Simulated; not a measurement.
# Bi4Se3 and a variant

Base: a structure deposited in the COD, ions relaxed with PBE at fixed cell.

```xyz
7
Lattice="2.1350 1.2326 13.3333 -2.1350 1.2326 13.3333 0.0000 -2.4653 13.3333" Properties=species:S:1:pos:R:3 pbc="T T T"
Bi    0.0000    0.0000    5.7844
Bi    0.0000    0.0000   34.2156
Bi    0.0000    0.0000   11.4903
Bi    0.0000    0.0000   28.5097
Se    0.0000    0.0000   16.7085
Se    0.0000    0.0000   23.2915
Se    0.0000    0.0000    0.0000
```

Sites (sets of like atoms) are named by element and the number of their first atom in this list.

Level of theory: DFT, PBE, plane waves and PAW, scalar-relativistic, 420 eV cutoff, Γ-centred 13×13×13 k-points, Fermi–Dirac smearing 0.05 eV.

Task: Variant: z compressed by 3 %, ions relaxed. What happens to the gradients (10²¹ V/m²)?

Result: 

```
site  atoms  V_zz base  η base  V_zz variant  η variant
 Bi1   1, 2       7.43    0.00          7.87       0.00
 Bi3   3, 4      -4.75    0.00         -5.27       0.00
 Se5   5, 6      -1.95    0.00         -2.35       0.00
 Se7      7       2.97    0.00          1.86       0.00
```

The largest change of V_zz is on Se7, from 2.97 to 1.86. In per cent, |V_zz| changes by +6 to +11 on Bi, -37 on Se (all sites that start above 2).

With no gap above 0.1 eV, as in a metal, the gradients can converge slowly in k. Spin–orbit coupling is left out, which by the program's warning shifts gradients at and beside heavy atoms such as Bi by some per cent, and by up to a factor of two.

Run times: of two timed runs behind this (inputs of 7 atoms), the shorter took 4 min of wall time and the longer 5.5 min, on one thread of Intel Xeon 6975P-C (Granite Rapids). Launch command: `dft run input.yaml --threads 1 --pin off --max-ram 3072MiB --backend cpu --events-out ev --progress --plain --runs-dir out`. The hosts were shared, and the program was a development build.
